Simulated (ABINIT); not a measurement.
# AlP (F-43m) in ABINIT: convergence with pawecutdg

Aim: find how far pawecutdg must go before the results for AlP settle, at PBE. This setting moves, with any that are tied to it; all else stays.

Program: ABINIT 10.8.3 (patched build). These are calculated values, not measurements. Logs are shortened: lines on timing, memory, paths and dates and some standing lists are left out, and cuts for length are marked. The log counts tension as positive stress, the text compression.

## Step 1: The crystal as given

Symmetry: F-43m, No. 216, cubic system. Conventional cell: a = 5.451 Å, b = 5.451 Å, c = 5.451 Å, α = 90.00°, β = 90.00°, γ = 90.00°. P (site symmetry -43m) is surrounded by 4 Al at 2.36 Å. Al (site symmetry -43m) has 4 P at 2.36 Å as nearest neighbours.

## Step 2: With pawecutdg 20.6

Contents of run.abi:

```
# Pseudopotentials
pp_dirpath "./"
pseudos "P.LDA_PW-JTH.xml, Al.LDA_PW-JTH.xml"

# Structure
acell 7.2838341955 7.2838341955 7.2838341955
rprim
     0.0000000000     0.7071067812     0.7071067812
     0.7071067812     0.0000000000     0.7071067812
     0.7071067812     0.7071067812     0.0000000000
ntypat 2
znucl 15 13
natom 2
typat 1 2
xred
     0.7500000000     0.7500000000     0.7500000000
     0.0000000000     0.0000000000     0.0000000000

# Plane-wave basis
ecut 20.0
pawecutdg 20.6
pawxcdev 0

# k points
kptopt 1
ngkpt 8 8 8
nshiftk 1
shiftk 0.0 0.0 0.0

# Exchange and correlation
ixc 11

# Bands and occupations
nband 8
occopt 7
tsmear 0.00183747

# SCF cycle
nstep 100
tolvrs 1.0e-9

# Output
iomode 3
prtwf 0
prtden 0
prteig 0
prtebands 0
enunit 1
```

Potentials or basis: JTH PAW LDA v2.0.

Command:

```
$ abinit run.abi > log 2>&1
```

run.abo:

```text
.Version 10.8.3 of ABINIT
 Symmetries : space group F-4 3 m (#216); Bravais cF (face-center cubic)
================================================================================
 Values of the parameters that define the memory need of the present run
     intxc =       0    ionmov =       0      iscf =      17    lmnmax =       8
     lnmax =       4     mgfft =      30  mpssoang =       2    mqgrid =    3001
     natom =       2  nloc_mem =       2    nspden =       1   nspinor =       1
    nsppol =       1      nsym =      24    n1xccc =       1    ntypat =       2
    occopt =       7   xclevel =       2
       mpw =        1185          nfft =       27000          nkpt =          29
 PAW method is used; the additional fine FFT grid is defined by:
   mgfftf=        30    nfftf =     27000
================================================================================
================================================================================

--------------------------------------------------------------------------------
------------- Echo of variables that govern the present computation ------------
--------------------------------------------------------------------------------
 -outvars: echo values of preprocessed input variables --------
            acell      7.2838341955E+00  7.2838341955E+00  7.2838341955E+00 Bohr
              amu      3.09737620E+01  2.69815390E+01
             ecut      2.00000000E+01 Hartree
           enunit           1
              ixc          11
         kptrlatt        8    0    0      0    8    0      0    0    8
          kptrlen      5.82706736E+01
            natom           2
            nband           8
            ngfft          30      30      30
          ngfftdg          30      30      30
             nkpt          29
            nstep         100
             nsym          24
           ntypat           2
           occopt           7
        pawecutdg      2.06000000E+01 Hartree
         pawxcdev           0
           prtden           0
        prtebands           0
           prteig           0
            prtwf           0
            rprim      0.0000000000E+00  7.0710678120E-01  7.0710678120E-01
                       7.0710678120E-01  0.0000000000E+00  7.0710678120E-01
                       7.0710678120E-01  7.0710678120E-01  0.0000000000E+00
          spgroup         216
           tolvrs      1.00000000E-09
           tsmear      1.83747000E-03 Hartree
            typat      1  2
           useylm           1
           xangst      4.0882499973E+00  4.0882499973E+00  4.0882499973E+00
                       0.0000000000E+00  0.0000000000E+00  0.0000000000E+00
            xcart      7.7256728292E+00  7.7256728292E+00  7.7256728292E+00
                       0.0000000000E+00  0.0000000000E+00  0.0000000000E+00
             xred      7.5000000000E-01  7.5000000000E-01  7.5000000000E-01
                       0.0000000000E+00  0.0000000000E+00  0.0000000000E+00
            znucl       15.00000   13.00000

================================================================================

 chkinp: Checking input parameters for consistency.

================================================================================
== DATASET  1 ==================================================================

--- !DatasetInfo
iteration_state: {dtset: 1, }
dimensions: {natom: 2, nkpt: 29, mband: 8, nsppol: 1, nspinor: 1, nspden: 1, mpw: 1185, }
cutoff_energies: {ecut:  20.0, pawecutdg:  20.6, }
electrons: {nelect:   8.00000000E+00, charge:   0.00000000E+00, occopt:   7.00000000E+00, tsmear:   1.83747000E-03, }
meta: {optdriver: 0, ionmov: 0, optcell: 0, iscf: 17, paral_kgb: 0, }
...

 Exchange-correlation functional for the present dataset will be:
  GGA: Perdew-Burke-Ernzerhof functional - ixc=11
  J.P.Perdew, K.Burke, M.Ernzerhof, PRL 77, 3865 (1996)

 Real(R)+Recip(G) space primitive vectors, cartesian coordinates (Bohr,Bohr^-1):
 R(1)=  0.0000000  5.1504486  5.1504486  G(1)= -0.0970789  0.0970789  0.0970789
 R(2)=  5.1504486  0.0000000  5.1504486  G(2)=  0.0970789 -0.0970789  0.0970789
[... 76 lines left out ...]
- [ -7.10033728E-05,   0.00000000E+00,   0.00000000E+00, ]
- [  0.00000000E+00,  -7.10033728E-05,   0.00000000E+00, ]
- [  0.00000000E+00,   0.00000000E+00,  -7.10033728E-05, ]
pressure_GPa:   2.0890E+00
xred      :
- [  7.5000E-01,   7.5000E-01,   7.5000E-01,  P]
- [  0.0000E+00,   0.0000E+00,   0.0000E+00, Al]
cartesian_forces: # hartree/bohr
- [  2.45061655E-30,   2.45061655E-30,  -7.35184966E-30, ]
- [ -2.45061655E-30,  -2.45061655E-30,   7.35184966E-30, ]
force_length_stats: {min:   8.12777561E-30, max:   8.12777561E-30, mean:   8.12777561E-30, }
...

 Integrated electronic density in atomic spheres:
 ------------------------------------------------
 Atom  Sphere_radius  Integrated_density
    1        1.60765          1.58097630
    2        1.90363          0.78715490

================================================================================

 ----iterations are completed or convergence reached----

 Mean square residual over all n,k,spin=   18.415E-12; max=  19.668E-10
 reduced coordinates (array xred) for    2 atoms
       0.750000000000      0.750000000000      0.750000000000
       0.000000000000      0.000000000000      0.000000000000
 rms dE/dt=  4.9065E-29; max dE/dt=  6.7316E-29; dE/dt below (all hartree)
    1      -0.000000000000     -0.000000000000      0.000000000000
    2      -0.000000000000     -0.000000000000      0.000000000000

 cartesian coordinates (angstrom) at end:
    1      4.08824999731138     4.08824999731138     4.08824999731138
    2      0.00000000000000     0.00000000000000     0.00000000000000

 cartesian forces (hartree/bohr) at end:
    1      0.00000000000000     0.00000000000000    -0.00000000000000
    2     -0.00000000000000    -0.00000000000000     0.00000000000000
 frms,max,avg= 4.6925734E-30 7.3518497E-30   0.000E+00  0.000E+00  0.000E+00 h/b

 cartesian forces (eV/Angstrom) at end:
    1      0.00000000000000     0.00000000000000    -0.00000000000000
    2     -0.00000000000000    -0.00000000000000     0.00000000000000
 frms,max,avg= 2.4130183E-28 3.7804731E-28   0.000E+00  0.000E+00  0.000E+00 e/A
 length scales=  7.283834195500  7.283834195500  7.283834195500 bohr
              =  3.854439061640  3.854439061640  3.854439061640 angstroms
 Fermi (or HOMO) energy (eV) =   6.74613   Average Vxc (eV)=  -9.12403
 Eigenvalues (   eV  ) for nkpt=  29  k points:
 kpt#   1, nband=  8, wtk=  0.00195, kpt=  0.0000  0.0000  0.0000 (reduced coord)
  -6.00034    5.51303    5.51303    5.51303    8.85248   10.07251   10.07251   10.07251
 prteigrs : prtvol=0 or 1, do not print more k-points.

--- !EnergyTerms
iteration_state     : {dtset: 1, }
comment             : Components of total free energy in Hartree
kinetic             :  3.39159131550434E+00
hartree             :  9.21154332459170E-01
xc                  : -3.36968424715105E+00
Ewald energy        : -8.73435525939659E+00
psp_core            : -1.35864822133833E-01
local_psp           : -3.49964867713908E+00
PAW spherical_terms :  2.59955741238668E+00
internal            : -8.82724994547037E+00
'-kT*entropy'       : -1.48378479462281E-18
total_energy        : -8.82724994547037E+00
total_energy_eV     : -2.40201707756009E+02
...

--- !EnergyTermsDC
iteration_state     : {dtset: 1, }
comment             : '"Double-counting" decomposition of free energy'
band_energy         :  3.15324713072803E-01
Ewald energy        : -8.73435525939659E+00
psp_core            : -1.35864822133833E-01
xc_dc               : -7.52103253810535E-01
PAW spherical_terms :  4.79750844580289E-01
internal            : -8.82724777768787E+00
'-kT*entropy'       : -1.48378479462281E-18
total_energy_dc     : -8.82724777768787E+00
total_energy_dc_eV  : -2.40201648767642E+02
...

--- !EnergyTermsWithPAWCore
iteration_state     : {dtset: 1, }
comment             : 'Components of total free energy, including PAW core contributions'
Total energy        : -5.84962708669875E+02
Total energy DC     : -5.84962706502093E+02
Total energy (eV)   : -1.59176462051112E+04
Total energy DC (eV): -1.59176461461229E+04
...

 Cartesian components of stress tensor (hartree/bohr^3)
  sigma(1 1)= -7.10033728E-05  sigma(3 2)=  0.00000000E+00
  sigma(2 2)= -7.10033728E-05  sigma(3 1)=  0.00000000E+00
  sigma(3 3)= -7.10033728E-05  sigma(2 1)=  0.00000000E+00

-Cartesian components of stress tensor (GPa)         [Pressure=  2.0890E+00 GPa]
- sigma(1 1)= -2.08899135E+00  sigma(3 2)=  0.00000000E+00
- sigma(2 2)= -2.08899135E+00  sigma(3 1)=  0.00000000E+00
- sigma(3 3)= -2.08899135E+00  sigma(2 1)=  0.00000000E+00

== END DATASET(S) ==============================================================
================================================================================

 -outvars: echo values of variables after computation  --------
            acell      7.2838341955E+00  7.2838341955E+00  7.2838341955E+00 Bohr
           etotal     -8.8272477777E+00
            fcart      2.4506165539E-30  2.4506165539E-30 -7.3518496618E-30
                      -2.4506165539E-30 -2.4506165539E-30  7.3518496618E-30
            rprim      0.0000000000E+00  7.0710678120E-01  7.0710678120E-01
                       7.0710678120E-01  0.0000000000E+00  7.0710678120E-01
                       7.0710678120E-01  7.0710678120E-01  0.0000000000E+00
           strten     -7.1003372805E-05 -7.1003372805E-05 -7.1003372805E-05
                       0.0000000000E+00  0.0000000000E+00  0.0000000000E+00
           xangst      4.0882499973E+00  4.0882499973E+00  4.0882499973E+00
                       0.0000000000E+00  0.0000000000E+00  0.0000000000E+00
             xred      7.5000000000E-01  7.5000000000E-01  7.5000000000E-01
                       0.0000000000E+00  0.0000000000E+00  0.0000000000E+00
 Calculation completed.
```

It took 9.1 s on 1 thread of Arm Neoverse V1, shared host; peak memory 0.09 GiB.

Results:

* Free energy: -240.2016 eV
* Pressure: 2.1 GPa
* Band gap on the k mesh: 1.57 eV, indirect (least direct gap 3.34 eV)
* Valence electrons inside the program's atomic spheres: P 1.58; Al 0.79

## Step 3: With pawecutdg 24

run.abi, as its differences from that of step 2:

```diff
@@ -20,3 +20,3 @@
 ecut 20.0
-pawecutdg 20.6
+pawecutdg 24.0
 pawxcdev 0
```

Potentials or basis: JTH PAW LDA v2.0.

Command:

```
$ abinit run.abi > log 2>&1
```

It took 9.2 s on 1 thread of Arm Neoverse V1, shared host; peak memory 0.09 GiB.

It converged, with:

```yaml
Free_energy: -240.2017 eV
Pressure: 2.1 GPa
Band_gap_on_the_k_mesh: 1.57 eV, indirect (least direct gap 3.34 eV)
Valence_electrons_inside_the_program's_atomic_spheres: P 1.65; Al 0.77
```

## Step 4: With pawecutdg 30

run.abi, as its differences from that of step 3:

```diff
@@ -20,3 +20,3 @@
 ecut 20.0
-pawecutdg 24.0
+pawecutdg 30.0
 pawxcdev 0
```

Command:

```
$ abinit run.abi > log 2>&1
```

It took 9.2 s on 1 thread of Arm Neoverse V1, shared host; peak memory 0.09 GiB.

The run converged. Its results:

```
Free energy                                           : -240.2018 eV
Pressure                                              : 2.1 GPa
Band gap on the k mesh                                : 1.57 eV, indirect (least direct gap 3.34 eV)
Valence electrons inside the program's atomic spheres : P 1.65; Al 0.77
```

## Step 5: With pawecutdg 36

run.abi, as its differences from that of step 4:

```diff
@@ -20,3 +20,3 @@
 ecut 20.0
-pawecutdg 30.0
+pawecutdg 36.0
 pawxcdev 0
```

Command:

```
$ abinit run.abi > log 2>&1
```

Wall time 9.3 s (1 thread of Arm Neoverse V1, shared host); peak memory 0.09 GiB.

It converged, with:

```
Free energy                                           : -240.2018 eV
Pressure                                              : 2.1 GPa
Band gap on the k mesh                                : 1.57 eV, indirect (least direct gap 3.34 eV)
Valence electrons inside the program's atomic spheres : P 1.62; Al 0.78
```

## Step 6: With pawecutdg 44

run.abi, as its differences from that of step 5:

```diff
@@ -20,3 +20,3 @@
 ecut 20.0
-pawecutdg 36.0
+pawecutdg 44.0
 pawxcdev 0
```

Potentials or basis: JTH PAW LDA v2.0.

Command:

```
$ abinit run.abi > log 2>&1
```

Wall time 9.4 s (1 thread of Arm Neoverse V1, shared host); peak memory 0.09 GiB.

Results (log left out):

```yaml
Free_energy: -240.2018 eV
Pressure: 2.1 GPa
Band_gap_on_the_k_mesh: 1.57 eV, indirect (least direct gap 3.34 eV)
Valence_electrons_inside_the_program's_atomic_spheres: P 1.62; Al 0.78
```

## Step 7: With pawecutdg 54

run.abi, as its differences from that of step 6:

```diff
@@ -20,3 +20,3 @@
 ecut 20.0
-pawecutdg 44.0
+pawecutdg 54.0
 pawxcdev 0
```

Command:

```
$ abinit run.abi > log 2>&1
```

Wall time 9.5 s (1 thread of Arm Neoverse V1, shared host); peak memory 0.1 GiB.

It converged, with:

- Free energy: -240.2019 eV
- Pressure: 2.1 GPa
- Band gap on the k mesh: 1.57 eV, indirect (least direct gap 3.34 eV)
- Valence electrons inside the program's atomic spheres: P 1.61; Al 0.76

## Step 8: With pawecutdg 66

run.abi, as its differences from that of step 7:

```diff
@@ -20,3 +20,3 @@
 ecut 20.0
-pawecutdg 54.0
+pawecutdg 66.0
 pawxcdev 0
```

Command:

```
$ abinit run.abi > log 2>&1
```

It took 9.6 s on 1 thread of Arm Neoverse V1, shared host; peak memory 0.11 GiB.

The run converged. Its results:

```yaml
Free_energy: -240.2019 eV
Pressure: 2.1 GPa
Band_gap_on_the_k_mesh: 1.57 eV, indirect (least direct gap 3.34 eV)
Valence_electrons_inside_the_program's_atomic_spheres: P 1.61; Al 0.78
```

## Step 9: The series at a glance

```csv
pawecutdg,"energy less the tightest run, at zero smearing (meV/atom)",SCF cycles,CPU time (s),peak memory (GiB)
20.6,0.10,10,9.1,0.09
24,0.06,10,9.2,0.09
30,0.03,10,9.2,0.09
36,0.03,10,9.3,0.09
44,0.01,10,9.4,0.09
54,0.00,10,9.5,0.1
66,0.00,10,9.6,0.11
```

Against the tightest run, the energy stays within 1 meV/atom from 20.6 on. The tightest run that finished is the yardstick and may itself not be fully converged.

Caveats: the PAW data sets were made with another functional, which shifts forces and pressure a little.
